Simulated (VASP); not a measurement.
Al2O3:

```
CELL_PARAMETERS angstrom
2.88432 0.00000 0.00000
-1.44216 2.49790 0.00000
0.00000 0.00000 9.33675
ATOMIC_POSITIONS crystal
Al 0.00000 0.00000 0.85001
Al 0.00000 0.00000 0.14999
O 0.33333 0.66667 0.77768
O 0.66667 0.33333 0.00000
O 0.33333 0.66667 0.22232
```

Measurements of this composition are mostly on another form, of space group No. 167.

```yaml
Program: VASP 6.6.1
Task: single point
Functional: PBE
Potentials_or_basis: VASP PAW PBE potentials, release 64 (Al, O)
Cutoff: 520 eV
k_mesh: 11 × 11 × 3
Occupations: fermi-dirac, width 0.05 eV
Spin: no spin polarisation
```

On this cell: pressure 0.1 GPa; largest force 0.012 eV/Å; band gap on the k mesh 4.77 eV, indirect (least direct gap 5.01 eV).

The same run follows on a disturbed copy (atoms moved at random, drawn with an rms of 0.05 Å):

```xyz
5
Lattice="2.8843 0.0000 0.0000 -1.4422 2.4979 0.0000 0.0000 0.0000 9.3368" Properties=species:S:1:pos:R:3 pbc="T T T"
Al   -0.0219   -0.0111    7.9919
Al   -0.0046    0.0237    1.3891
O    -0.0547    1.6683    7.2908
O     1.4205    0.8351   -0.0178
O     0.0067    1.6921    2.0645
```

Question: What does the disturbed cell give?

Answer: The energy moves by +9.7 meV/atom; pressure 0.9 GPa; largest force 1.286 eV/Å; band gap on the k mesh 4.59 eV, indirect (least direct gap 4.84 eV).

Forces on the atoms (eV/Å):
```
Al  -0.537  0.217 -1.148
Al   0.209  0.083  0.355
O    0.585 -0.242  0.222
O   -0.024  0.036  0.652
O   -0.233 -0.093 -0.082
```

Stress tensor (GPa, compression positive):
```
 0.05 -0.57 -1.58
-0.57 -0.43  0.30
-1.58  0.30  3.15
```

Caveats: an odd mesh through Γ misses points on the zone boundary, where band edges often lie.

Time and hardware: of two timed runs behind this (PBE single point; inputs of 5 atoms), the shorter took 29 s of wall time and the longer 2.8 min, on one MPI rank of Intel Xeon Platinum 8488C (Sapphire Rapids). Launch command: `mpirun -np 1 vasp_std > vasp.out`. The hosts were shared, so the times are rough.
